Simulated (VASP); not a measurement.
The system is OsO2.

```xyz
6
Lattice="4.5003 0.0000 0.0000 0.0000 4.5003 0.0000 0.0000 0.0000 3.1839" Properties=species:S:1:pos:R:3 pbc="T T T"
Os    2.2502    2.2502    1.5919
Os    0.0000    0.0000    0.0000
O     3.6367    0.8636    1.5919
O     3.1138    3.1138    0.0000
O     0.8636    3.6367    1.5919
O     1.3865    1.3865    0.0000
```

| Item | Value |
| --- | --- |
| Program | VASP 6.6.1 |
| Task | single point |
| Functional | PBE |
| Potentials or basis | VASP PAW PBE potentials, release 64 (Os, O) |
| Cutoff | 520 eV |
| k mesh | 6 × 6 × 8 |
| Occupations | fermi-dirac, width 0.05 eV |
| Spin | no spin polarisation |

On this cell: pressure 6.5 GPa; largest force 0.041 eV/Å; band gap on the k mesh none (metal or under the smearing width).

The same run follows on a disturbed copy (atoms moved at random, drawn with an rms of 0.05 Å):

```xyz
6
Lattice="4.5003 0.0000 0.0000 0.0000 4.5003 0.0000 0.0000 0.0000 3.1839" Properties=species:S:1:pos:R:3 pbc="T T T"
Os    2.2344    2.2413    1.5721
Os    0.0192    0.0227    0.0373
O     3.5886    0.8771    1.5747
O     3.1280    3.1325   -0.0562
O     0.8553    3.6285    1.5298
O     1.4137    1.4014    0.0271
```

What changes?

The energy (extrapolated to zero smearing) moves by +32.4 meV/atom; pressure 7.9 GPa; largest force 2.427 eV/Å; band gap on the k mesh none (metal or under the smearing width).

Forces in eV/Å, atoms in the order of the input:
```
Os   0.675  1.087  0.103
Os  -0.860 -0.085 -2.268
O    0.979 -0.441  0.680
O   -0.291 -0.191  0.709
O    0.250  0.120  1.554
O   -0.752 -0.490 -0.779
```

Stress tensor (GPa, compression positive):
```
 6.77 -1.19  3.64
-1.19  7.03  0.76
 3.64  0.76  9.94
```

Timing: of two timed runs behind this (PBE single point; inputs of 6 atoms), the shorter took 49 s of wall time and the longer 3.2 min, on one MPI rank of Intel Xeon Platinum 8488C (Sapphire Rapids). Launch command: `mpirun -np 1 vasp_std > vasp.out`. The hosts were shared with other jobs, which can slow a run.
